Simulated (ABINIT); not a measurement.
# ZrO2 (Pca2_1) in ABINIT: relaxation of cell and atoms with LDA

Aim: the relaxation of cell and atoms of ZrO2 with LDA.

All numbers are computed with ABINIT 10.8.3 (patched build); they aren't measurements. Logs are shortened: lines on timing, memory, paths and dates and some standing lists are left out, and cuts for length are marked. The log counts tension as positive stress, the text compression.

### Step 1. The structure

The structure is orthorhombic, space group Pca2_1 (No. 29). The conventional cell has a = 5.260 Å, b = 5.068 Å, c = 5.077 Å, α = 90.00°, β = 90.00°, γ = 90.00°. Around Zr (site symmetry 1) lie 7 O at 2.05 to 2.26 Å. Around O (site symmetry 1) lie 4 Zr at 2.11 to 2.26 Å. Around O (site symmetry 1) lie 3 Zr at 2.05 to 2.15 Å.

Measurements of this composition are mostly on another form, of space group No. 14.

### Step 2. Relaxation of cell and atoms, LDA

The input, run.abi:

```
# Pseudopotentials
pp_dirpath "./"
pseudos "Zr.LDA_PW-JTH.xml, O.LDA_PW-JTH.xml"

# Structure
acell 3*1.0
rprim
     9.9399594155     0.0000000000     0.0000000000
     0.0000000000     9.5771319996     0.0000000000
     0.0000000000     0.0000000000     9.5941395347
ntypat 2
znucl 40 8
natom 12
typat 1 1 1 1 2 2 2 2 2 2 2 2
xred
     0.5300000000     0.7330000000     0.2500000000
     0.4700000000     0.2670000000     0.7500000000
     0.0300000000     0.2670000000     0.2500000000
     0.9700000000     0.7330000000     0.7500000000
     0.7290000000     0.4630000000     0.5000000000
     0.2710000000     0.5370000000     0.0000000000
     0.2290000000     0.5370000000     0.5000000000
     0.7710000000     0.4630000000     0.0000000000
     0.8610000000     0.9320000000     0.3940000000
     0.1390000000     0.0680000000     0.8940000000
     0.3610000000     0.0680000000     0.3940000000
     0.6390000000     0.9320000000     0.8940000000
chkprim 0
chksymtnons 0
tolsym 1.0e-6

# Plane-wave basis
ecut 23.0
pawecutdg 45.0
pawovlp -1

# k points
kptopt 1
ngkpt 3 3 3
nshiftk 1
shiftk 0.0 0.0 0.0

# Exchange and correlation
ixc 7

# Bands and occupations
nband 58
occopt 3
tsmear 0.05 eV

# SCF cycle
nstep 100
tolvrs 1.0e-9

# Output
iomode 3
prtwf 0
prtden 0
prteig 0
prtebands 0
enunit 2

# Relaxation
ionmov 2
ntime 60
tolmxf 5.0e-5
optcell 2
dilatmx 1.08
ecutsm 0.5
```

Potentials or basis: JTH PAW LDA v2.0.

Launch:

```console
$ mpirun --bind-to none -np 4 abinit run.abi > log 2>&1
```

run.abo:

```text
.Version 10.8.3 of ABINIT
 Symmetries : space group Pc a 2_1 (# 29); Bravais oP (primitive ortho.)
================================================================================
 Values of the parameters that define the memory need of the present run
     intxc =       0    ionmov =       2      iscf =      17    lmnmax =      18
     lnmax =       6     mgfft =      48  mpssoang =       3    mqgrid =    3242
     natom =      12  nloc_mem =       2    nspden =       1   nspinor =       1
    nsppol =       1      nsym =       4    n1xccc =       1    ntypat =       2
    occopt =       3   xclevel =       1
       mpw =        6084          nfft =      110592          nkpt =           8
Pmy_natom=         3
 PAW method is used; the additional fine FFT grid is defined by:
   mgfftf=        72    nfftf =    294912
================================================================================
================================================================================

--------------------------------------------------------------------------------
------------- Echo of variables that govern the present computation ------------
--------------------------------------------------------------------------------
 -outvars: echo values of preprocessed input variables --------
            acell      1.0000000000E+00  1.0000000000E+00  1.0000000000E+00 Bohr
              amu      9.12240000E+01  1.59994000E+01
          chkprim           0
      chksymtnons           0
          dilatmx      1.08000000E+00
             ecut      2.30000000E+01 Hartree
           ecutsm      5.00000000E-01 Hartree
           enunit           2
           ionmov           2
              ixc           7
         kptrlatt        3    0    0      0    3    0      0    0    3
          kptrlen      2.87313960E+01
            natom          12
            nband          58
            ngfft          48      48      48
          ngfftdg          72      64      64
             nkpt           8
            nstep         100
             nsym           4
            ntime          60
           ntypat           2
           occopt           3
          optcell           2
        pawecutdg      4.50000000E+01 Hartree
          pawovlp     -1.0000000000E+00
           prtden           0
        prtebands           0
           prteig           0
            prtwf           0
            rprim      9.9399594155E+00  0.0000000000E+00  0.0000000000E+00
                       0.0000000000E+00  9.5771319996E+00  0.0000000000E+00
                       0.0000000000E+00  0.0000000000E+00  9.5941395347E+00
          spgroup          29
           tolsym      1.00000000E-06
           tolvrs      1.00000000E-09
           tsmear      1.83746611E-03 Hartree
            typat      1  1  1  1  2  2  2  2  2  2  2  2
           useylm           1
           xangst      2.7877999981E+00  3.7148439975E+00  1.2692499991E+00
                       2.4721999983E+00  1.3531559991E+00  3.8077499974E+00
                       1.5779999989E-01  1.3531559991E+00  1.2692499991E+00
                       5.1021999965E+00  3.7148439975E+00  3.8077499974E+00
                       3.8345399974E+00  2.3464839984E+00  2.5384999983E+00
                       1.4254599990E+00  2.7215159982E+00  0.0000000000E+00
                       1.2045399992E+00  2.7215159982E+00  2.5384999983E+00
                       4.0554599972E+00  2.3464839984E+00  0.0000000000E+00
                       4.5288599969E+00  4.7233759968E+00  2.0003379986E+00
                       7.3113999950E-01  3.4462399977E-01  4.5388379969E+00
                       1.8988599987E+00  3.4462399977E-01  2.0003379986E+00
                       3.3611399977E+00  4.7233759968E+00  4.5388379969E+00
            xcart      5.2681784902E+00  7.0200377557E+00  2.3985348837E+00
                       4.6717809253E+00  2.5570942439E+00  7.1956046510E+00
                       2.9819878247E-01  2.5570942439E+00  2.3985348837E+00
                       9.6417606330E+00  7.0200377557E+00  7.1956046510E+00
                       7.2462304139E+00  4.4342121158E+00  4.7970697674E+00
                       2.6937290016E+00  5.1429198838E+00  0.0000000000E+00
                       2.2762507061E+00  5.1429198838E+00  4.7970697674E+00
                       7.6637087094E+00  4.4342121158E+00  0.0000000000E+00
                       8.5583050567E+00  8.9258870236E+00  3.7800909767E+00
                       1.3816543588E+00  6.5124497597E-01  8.5771607440E+00
                       3.5883253490E+00  6.5124497597E-01  3.7800909767E+00
                       6.3516340665E+00  8.9258870236E+00  8.5771607440E+00
             xred      5.3000000000E-01  7.3300000000E-01  2.5000000000E-01
                       4.7000000000E-01  2.6700000000E-01  7.5000000000E-01
                       3.0000000000E-02  2.6700000000E-01  2.5000000000E-01
                       9.7000000000E-01  7.3300000000E-01  7.5000000000E-01
                       7.2900000000E-01  4.6300000000E-01  5.0000000000E-01
[... 4389 lines left out ...]
   10     -0.00117941472848    -0.00135498714441     0.00000742453131
   11      0.00117941472848    -0.00135498714441     0.00000742453131
   12     -0.00117941472848     0.00135498714441     0.00000742453131
 frms,max,avg= 1.2760907E-03 2.3368163E-03   0.000E+00  0.000E+00 -1.044E-04 e/A
 length scales=  9.847519841246  9.474493269660  9.502244727293 bohr
              =  5.211083080367  5.013685919757  5.028371358695 angstroms
 Fermi (or HOMO) energy (hartree) =   0.37712   Average Vxc (hartree)=  -0.45083
 Eigenvalues (hartree) for nkpt=   8  k points:
 kpt#   1, nband= 58, wtk=  0.03704, kpt=  0.0000  0.0000  0.0000 (reduced coord)
  -1.43338   -1.43063   -1.43059   -1.43042   -0.65392   -0.65372   -0.65318   -0.63560
  -0.63200   -0.63152   -0.63131   -0.62982   -0.62896   -0.62384   -0.62272   -0.62211
  -0.34430   -0.30092   -0.29471   -0.29297   -0.26455   -0.26280   -0.25902   -0.25124
   0.10216    0.10837    0.11222    0.12789    0.13555    0.13673    0.19042    0.19173
   0.19256    0.19802    0.21089    0.21542    0.22335    0.23021    0.23135    0.24477
   0.24756    0.25871    0.26409    0.26838    0.27351    0.29347    0.29880    0.30263
   0.46597    0.46724    0.47462    0.48797    0.48986    0.50128    0.50632    0.51878
   0.52736    0.53508
      occupation numbers for kpt#   1
   2.00000    2.00000    2.00000    2.00000    2.00000    2.00000    2.00000    2.00000
   2.00000    2.00000    2.00000    2.00000    2.00000    2.00000    2.00000    2.00000
   2.00000    2.00000    2.00000    2.00000    2.00000    2.00000    2.00000    2.00000
   2.00000    2.00000    2.00000    2.00000    2.00000    2.00000    2.00000    2.00000
   2.00000    2.00000    2.00000    2.00000    2.00000    2.00000    2.00000    2.00000
   2.00000    2.00000    2.00000    2.00000    2.00000    2.00000    2.00000    2.00000
   0.00000    0.00000    0.00000    0.00000    0.00000    0.00000    0.00000    0.00000
   0.00000    0.00000
 prteigrs : prtvol=0 or 1, do not print more k-points.

 Fermi (or HOMO) energy (eV) =  10.26193   Average Vxc (eV)= -12.26759
 Eigenvalues (   eV  ) for nkpt=   8  k points:
 kpt#   1, nband= 58, wtk=  0.03704, kpt=  0.0000  0.0000  0.0000 (reduced coord)
 -39.00434  -38.92933  -38.92825  -38.92375  -17.79405  -17.78876  -17.77405  -17.29550
 -17.19771  -17.18457  -17.17883  -17.13820  -17.11497  -16.97549  -16.94512  -16.92861
  -9.36877   -8.18845   -8.01955   -7.97218   -7.19864   -7.15113   -7.04834   -6.83653
   2.77997    2.94892    3.05372    3.48009    3.68859    3.72049    5.18171    5.21730
   5.23984    5.38844    5.73872    5.86193    6.07759    6.26440    6.29543    6.66042
   6.73639    7.03974    7.18639    7.30290    7.44250    7.98574    8.13071    8.23490
  12.67976   12.71426   12.91517   13.27835   13.32983   13.64057   13.77758   14.11665
  14.35025   14.56015
 prteigrs : prtvol=0 or 1, do not print more k-points.

--- !EnergyTerms
iteration_state     : {dtset: 1, itime: 25, icycle: 1, }
comment             : Components of total free energy in Hartree
kinetic             :  1.09285051588926E+02
hartree             :  5.74620034061335E+01
xc                  : -5.03310583970401E+01
Ewald energy        : -2.69010354102725E+02
psp_core            :  1.06312457344637E+01
local_psp           : -2.30333405202658E+02
PAW spherical_terms :  5.14479284644708E+01
internal            : -3.20848588508429E+02
'-kT*entropy'       :  7.51962487191226E-15
total_energy        : -3.20848588508429E+02
total_energy_eV     : -8.73073486838068E+03
...

--- !EnergyTermsDC
iteration_state     : {dtset: 1, itime: 25, icycle: 1, }
comment             : '"Double-counting" decomposition of free energy'
band_energy         : -2.12069873428728E+01
Ewald energy        : -2.69010354102725E+02
psp_core            :  1.06312457344637E+01
xc_dc               : -4.64524475742762E+01
PAW spherical_terms :  5.18995846922725E+00
internal            : -3.20848584816183E+02
'-kT*entropy'       :  7.51962487191226E-15
total_energy_dc     : -3.20848584816183E+02
total_energy_dc_eV  : -8.73073476790955E+03
...

--- !EnergyTermsWithPAWCore
iteration_state     : {dtset: 1, itime: 25, icycle: 1, }
comment             : 'Components of total free energy, including PAW core contributions'
Total energy        : -1.49790467219542E+04
Total energy DC     : -1.49790467182620E+04
Total energy (eV)   : -4.07600625947692E+05
Total energy DC (eV): -4.07600625847221E+05
...

 rms coord change=  3.5924E-03   atom, delta coord (reduced):
     1        0.001367851078     -0.000682073607      0.003386215815
     2       -0.001367851078      0.000682073607      0.003386215815
     3        0.001367851078      0.000682073607      0.003386215815
     4       -0.001367851078     -0.000682073607      0.003386215815
     5        0.004962810773     -0.002257064572      0.000272329758
     6       -0.004962810773      0.002257064572      0.000272329758
     7        0.004962810773      0.002257064572      0.000272329758
     8       -0.004962810773     -0.002257064572      0.000272329758
     9        0.006823003761     -0.003550885006     -0.003658545573
    10       -0.006823003761      0.003550885006     -0.003658545573
    11        0.006823003761      0.003550885006     -0.003658545573
    12       -0.006823003761     -0.003550885006     -0.003658545573

 Cartesian components of stress tensor (hartree/bohr^3)
  sigma(1 1)=  3.14597242E-07  sigma(3 2)=  0.00000000E+00
  sigma(2 2)=  3.88801593E-07  sigma(3 1)=  0.00000000E+00
  sigma(3 3)=  1.31358185E-07  sigma(2 1)=  0.00000000E+00

-Cartesian components of stress tensor (GPa)         [Pressure= -8.1865E-03 GPa]
- sigma(1 1)=  9.25577042E-03  sigma(3 2)=  0.00000000E+00
- sigma(2 2)=  1.14389378E-02  sigma(3 1)=  0.00000000E+00
- sigma(3 3)=  3.86469122E-03  sigma(2 1)=  0.00000000E+00

== END DATASET(S) ==============================================================
================================================================================

 -outvars: echo values of variables after computation  --------
            acell      9.8475198412E+00  9.4744932697E+00  9.5022447273E+00 Bohr
           etotal     -3.2084858482E+02
            fcart     -1.3568733923E-05  3.1814564836E-05 -1.5939069755E-05
                       1.3568733923E-05 -3.1814564836E-05 -1.5939069755E-05
                      -1.3568733923E-05 -3.1814564836E-05 -1.5939069755E-05
                       1.3568733923E-05  3.1814564836E-05 -1.5939069755E-05
                      -2.3603958854E-05 -4.5443841920E-05  1.5794685608E-05
                       2.3603958854E-05  4.5443841920E-05  1.5794685608E-05
                      -2.3603958854E-05  4.5443841920E-05  1.5794685608E-05
                       2.3603958854E-05 -4.5443841920E-05  1.5794685608E-05
                       2.2935964763E-05  2.6350304645E-05  1.4438414618E-07
                      -2.2935964763E-05 -2.6350304645E-05  1.4438414618E-07
                       2.2935964763E-05 -2.6350304645E-05  1.4438414618E-07
                      -2.2935964763E-05  2.6350304645E-05  1.4438414618E-07
           strten      3.1459724204E-07  3.8880159275E-07  1.3135818470E-07
                       0.0000000000E+00  0.0000000000E+00  0.0000000000E+00
           xangst      2.7690020182E+00  3.6716120763E+00  1.2741199903E+00
                       2.4420810622E+00  1.3420738434E+00  3.7883056696E+00
                       1.6346047802E-01  1.3420738434E+00  1.2741199903E+00
                       5.0476226023E+00  3.6716120763E+00  3.7883056696E+00
                       3.8247411848E+00  2.3100203680E+00  2.5155550545E+00
                       1.3863418955E+00  2.7036655518E+00  1.3693751537E-03
                       1.2191996447E+00  2.7036655518E+00  2.5155550545E+00
                       3.9918834357E+00  2.3100203680E+00  1.3693751537E-03
                       4.5222977717E+00  4.6549522551E+00  1.9627817896E+00
                       6.8878530871E-01  3.5873366470E-01  4.4769674689E+00
                       1.9167562315E+00  3.5873366470E-01  1.9627817896E+00
                       3.2943268489E+00  4.6549522551E+00  4.4769674689E+00
             xred      5.3136785108E-01  7.3231792639E-01  2.5338621582E-01
                       4.6863214892E-01  2.6768207361E-01  7.5338621582E-01
                       3.1367851078E-02  2.6768207361E-01  2.5338621582E-01
                       9.6863214892E-01  7.3231792639E-01  7.5338621582E-01
                       7.3396281077E-01  4.6074293543E-01  5.0027232976E-01
                       2.6603718923E-01  5.3925706457E-01  2.7232975770E-04
                       2.3396281077E-01  5.3925706457E-01  5.0027232976E-01
                       7.6603718923E-01  4.6074293543E-01  2.7232975770E-04
                       8.6782300376E-01  9.2844911499E-01  3.9034145443E-01
                       1.3217699624E-01  7.1550885006E-02  8.9034145443E-01
                       3.6782300376E-01  7.1550885006E-02  3.9034145443E-01
                       6.3217699624E-01  9.2844911499E-01  8.9034145443E-01
 Calculation completed.
```

Wall time 14 min (4 MPI ranks of Arm Neoverse V2, shared host); peak memory 0.72 GiB.

What came out:

```
Free energy                                           : -8730.7348 eV
Relaxed volume                                        : 10.95 Å³/atom
Relaxed cell                                          : a = 5.211 Å, b = 5.014 Å, c = 5.028 Å, α = 90.00°, β = 90.00°, γ = 90.00°
Space group after relaxing (to 0.05 Å)                : Pca2_1 (No. 29)
Energy gained by relaxing                             : 8.0 meV/atom
Ionic steps                                           : 25
Pressure after relaxing                               : 0.0 GPa
Band gap on the k mesh                                : 3.93 eV, indirect (least direct gap 4.15 eV)
Valence electrons inside the program's atomic spheres : Zr 8.98; O 4.61, 4.58
```

Forces in eV/Å, atoms in the order of the input:
```
Zr  -0.001  0.002 -0.001
Zr   0.001 -0.002 -0.001
Zr  -0.001 -0.002 -0.001
Zr   0.001  0.002 -0.001
O   -0.001 -0.002  0.001
O    0.001  0.002  0.001
O   -0.001  0.002  0.001
O    0.001 -0.002  0.001
O    0.001  0.001  0.000
O   -0.001 -0.001  0.000
O    0.001 -0.001  0.000
O   -0.001  0.001  0.000
```

Step by step:
| step | energy change (eV) | largest force (eV/Å) | pressure (GPa) | volume (Å³) |
| --- | --- | --- | --- | --- |
| 1 | 0.0000 | 0.2166 | -6.64 | 135.34 |
| 2 | -0.0759 | 0.1588 | -1.65 | 132.61 |
| 3 | -0.0835 | 0.1330 | 0.21 | 131.66 |
| 4 | -0.0855 | 0.1110 | 0.38 | 131.57 |
| 5 | -0.0898 | 0.0671 | 0.28 | 131.57 |
| 6 | -0.0904 | 0.0642 | 0.06 | 131.66 |
| 7 | -0.0912 | 0.0536 | -0.22 | 131.77 |
| 8 | -0.0919 | 0.0405 | -0.29 | 131.77 |
| 9 | -0.0924 | 0.0330 | -0.18 | 131.69 |
| 10 | -0.0927 | 0.0342 | -0.02 | 131.60 |
| 11 | -0.0929 | 0.0363 | 0.10 | 131.53 |
| 12 | -0.0932 | 0.0385 | 0.19 | 131.47 |
| 13 | -0.0936 | 0.0404 | 0.21 | 131.43 |
| 14 | -0.0941 | 0.0352 | 0.12 | 131.43 |
| 15 | -0.0946 | 0.0258 | -0.03 | 131.46 |
| 16 | -0.0950 | 0.0267 | -0.14 | 131.46 |
| 17 | -0.0953 | 0.0288 | -0.13 | 131.44 |
| 18 | -0.0954 | 0.0179 | -0.05 | 131.40 |
| 19 | -0.0955 | 0.0154 | 0.01 | 131.37 |
| 20 | -0.0955 | 0.0120 | 0.05 | 131.35 |
| 21 | -0.0956 | 0.0188 | 0.07 | 131.34 |
| 22 | -0.0956 | 0.0181 | 0.04 | 131.35 |
| 23 | -0.0956 | 0.0095 | 0.00 | 131.37 |
| 24 | -0.0956 | 0.0042 | -0.01 | 131.38 |
| 25 | -0.0956 | 0.0028 | -0.01 | 131.37 |

Final structure:
```yaml
crystal:
  lattice:
    - [5.21108, 0.00000, 0.00000]
    - [0.00000, 5.01369, 0.00000]
    - [0.00000, 0.00000, 5.02837]
  atoms:
    - { symbol: Zr, position: [0.53137, 0.73232, 0.25339] }
    - { symbol: Zr, position: [0.46863, 0.26768, 0.75339] }
    - { symbol: Zr, position: [0.03137, 0.26768, 0.25339] }
    - { symbol: Zr, position: [0.96863, 0.73232, 0.75339] }
    - { symbol: O, position: [0.73396, 0.46074, 0.50027] }
    - { symbol: O, position: [0.26604, 0.53926, 0.00027] }
    - { symbol: O, position: [0.23396, 0.53926, 0.50027] }
    - { symbol: O, position: [0.76604, 0.46074, 0.00027] }
    - { symbol: O, position: [0.86782, 0.92845, 0.39034] }
    - { symbol: O, position: [0.13218, 0.07155, 0.89034] }
    - { symbol: O, position: [0.36782, 0.07155, 0.39034] }
    - { symbol: O, position: [0.63218, 0.92845, 0.89034] }
```

Levels at points of the mesh, in eV from the valence-band top:
```
           k point  band 46  band 47  band 48  band 49  band 50  band 51
(0.00, 0.00, 0.00)    -0.25    -0.10     0.00     4.44     4.48     4.68
```

Caveat: an odd mesh through Γ misses points on the zone boundary, where band edges often lie. LDA usually gives volumes a few per cent too small.
